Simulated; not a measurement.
## Calculated gradients around a point defect for GaP with a Ga vacancy

Defect: a Ga vacancy, cell charge -3, 53 atoms; a supercell of GaP (zinc blende type, F-43m) built from a structure deposited in the COD, with all atoms left at the host's positions.

```cif
data_structure
_symmetry_space_group_name_H-M 'P 1'
_symmetry_Int_Tables_number 1
_cell_length_a 11.5623
_cell_length_b 11.5623
_cell_length_c 11.5623
_cell_angle_alpha 60.000
_cell_angle_beta 60.000
_cell_angle_gamma 60.000
_cell_volume 1092.98
loop_
_atom_site_label
_atom_site_type_symbol
_atom_site_fract_x
_atom_site_fract_y
_atom_site_fract_z
_atom_site_occupancy
Ga1 Ga 0.00000 0.00000 0.33333 1
Ga2 Ga 0.00000 0.00000 0.66667 1
Ga3 Ga 0.00000 0.33333 0.00000 1
Ga4 Ga 0.00000 0.33333 0.33333 1
Ga5 Ga 0.00000 0.33333 0.66667 1
Ga6 Ga 0.00000 0.66667 0.00000 1
Ga7 Ga 0.00000 0.66667 0.33333 1
Ga8 Ga 0.00000 0.66667 0.66667 1
Ga9 Ga 0.33333 0.00000 0.00000 1
Ga10 Ga 0.33333 0.00000 0.33333 1
Ga11 Ga 0.33333 0.00000 0.66667 1
Ga12 Ga 0.33333 0.33333 0.00000 1
Ga13 Ga 0.33333 0.33333 0.33333 1
Ga14 Ga 0.33333 0.33333 0.66667 1
Ga15 Ga 0.33333 0.66667 0.00000 1
Ga16 Ga 0.33333 0.66667 0.33333 1
Ga17 Ga 0.33333 0.66667 0.66667 1
Ga18 Ga 0.66667 0.00000 0.00000 1
Ga19 Ga 0.66667 0.00000 0.33333 1
Ga20 Ga 0.66667 0.00000 0.66667 1
Ga21 Ga 0.66667 0.33333 0.00000 1
Ga22 Ga 0.66667 0.33333 0.33333 1
Ga23 Ga 0.66667 0.33333 0.66667 1
Ga24 Ga 0.66667 0.66667 0.00000 1
Ga25 Ga 0.66667 0.66667 0.33333 1
Ga26 Ga 0.66667 0.66667 0.66667 1
P27 P 0.08333 0.08333 0.08333 1
P28 P 0.08333 0.08333 0.41667 1
P29 P 0.08333 0.08333 0.75000 1
P30 P 0.08333 0.41667 0.08333 1
P31 P 0.08333 0.41667 0.41667 1
P32 P 0.08333 0.41667 0.75000 1
P33 P 0.08333 0.75000 0.08333 1
P34 P 0.08333 0.75000 0.41667 1
P35 P 0.08333 0.75000 0.75000 1
P36 P 0.41667 0.08333 0.08333 1
P37 P 0.41667 0.08333 0.41667 1
P38 P 0.41667 0.08333 0.75000 1
P39 P 0.41667 0.41667 0.08333 1
P40 P 0.41667 0.41667 0.41667 1
P41 P 0.41667 0.41667 0.75000 1
P42 P 0.41667 0.75000 0.08333 1
P43 P 0.41667 0.75000 0.41667 1
P44 P 0.41667 0.75000 0.75000 1
P45 P 0.75000 0.08333 0.08333 1
P46 P 0.75000 0.08333 0.41667 1
P47 P 0.75000 0.08333 0.75000 1
P48 P 0.75000 0.41667 0.08333 1
P49 P 0.75000 0.41667 0.41667 1
P50 P 0.75000 0.41667 0.75000 1
P51 P 0.75000 0.75000 0.08333 1
P52 P 0.75000 0.75000 0.41667 1
P53 P 0.75000 0.75000 0.75000 1
```

Atoms are numbered from 1 in the order listed; like atoms form one site, named after its first atom.

The vacancy sits at fractional position (0.0000, 0.0000, 0.0000).

The numbers come from a DFT calculation (PBE, plane waves and PAW, scalar-relativistic, 420 eV cutoff, Γ-centred 2×2×2 k-points, Fermi–Dirac smearing 0.01 eV, cell charge -3).

V_zz is the principal component of the electric field gradient with the largest magnitude, η = (V_xx − V_yy)/V_zz and C_Q = eQV_zz/h.

Moments used: Q(69Ga) = 171.0 mb. A dash for C_Q marks nuclei without such a moment.

Problem. What gradients do the nuclei at and around the defect feel?

Solution. The run is not spin-polarised.

```
site  atoms alike  distance (Å)  V_zz (10²¹ V/m²)     η  C_Q (MHz)
 P27            4          2.36             -8.37  0.00          –
 Ga1           12          3.85             -3.25  0.57      -13.4
 P32           12          4.52              1.07  0.38          –
Ga14            6          5.45             -0.49  0.81      -2.03
 P28            6          5.94             -2.03  0.53          –
 Ga4            4          6.68              1.01  0.00       4.19
 Ga8            4          6.68              0.84  0.00       3.49
 P40            4          7.08             -0.18  0.00          –
 P53            1          7.08              0.00     –          –
```

In the pure host every site is cubic and has no gradient, so all of these come from the defect and its images.

The defect repeats with the cell of 53 atoms, so it feels its images. P28, Ga4, Ga8, P40 and P53 lie about as near to a second image as to the first, so V_zz and η there (zeros too) aren't those beside a lone defect. A uniform background compensates the cell's charge. With a gap of 0.5 eV on this mesh, small gradients can still move by 0.1 × 10²¹ V/m² or more as the k-mesh gets denser. The neighbours have not yet relaxed around the defect (largest force 1.1 eV/Å), and relaxing can change the values around it severalfold.

Time and hardware: the run behind this (53 atoms in its input) took 48 s of wall time on 4 threads of Arm Neoverse V1, with a peak memory of 4.5 GiB. Launch command: `dft run input.yaml --threads 4 --pin off --max-ram 8192MiB --backend cpu --events-out ev --progress --plain --runs-dir out`. The machine was shared with other jobs. The program was a development build.
